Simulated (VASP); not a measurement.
LaAg:

```
La Ag
1.0
     3.76000    0.00000    0.00000
     0.00000    3.76000    0.00000
     0.00000    0.00000    3.76000
La Ag
1 1
Cartesian
  1.8800 1.8800 1.8800
  0.0000 0.0000 0.0000
```

* Program: VASP 6.6.1
* Task: relaxation of cell and atoms
* Functional: rSCAN
* Potentials or basis: VASP PAW PBE potentials, release 64 (La, Ag)
* Cutoff: 600 eV
* k mesh: 7 × 7 × 7
* Occupations: methfessel-paxton, width 0.1 eV
* Spin: no spin polarisation

At the start: pressure 2.4 GPa; volume 26.58 Å³/atom.

Problem. Where does the relaxation end?

Solution. Over 3 steps the energy falls by 8.0 meV/atom and the volume is 27.70 Å³/atom (+4.2 %); space group Pm-3m (No. 221, to 0.05 Å).

The path:
| step | energy change (eV) | largest force (eV/Å) | pressure (GPa) | volume (Å³) |
| --- | --- | --- | --- | --- |
| 1 | 0.0000 | 0.0000 | 2.37 | 53.16 |
| 2 | -0.0139 | 0.0000 | -0.77 | 56.24 |
| 3 | -0.0160 | 0.0000 | 0.01 | 55.39 |

Final structure:
```
La Ag
1.0
     3.81199    0.00000    0.00000
     0.00000    3.81199    0.00000
     0.00000    0.00000    3.81199
La Ag
1 1
Direct
  0.50000 0.50000 0.50000
  0.00000 0.00000 0.00000
```

Caveat: the PAW data sets were made with another functional, which shifts forces and pressure a little.

Timing: the rSCAN cell relaxation behind this (2 atoms in its input) took 1.9 min (wall time) on one MPI rank of AMD EPYC 9R45 (Zen 5). The command was `mpirun -np 1 vasp_std > vasp.out`. The host was shared with other jobs, which can slow a run.
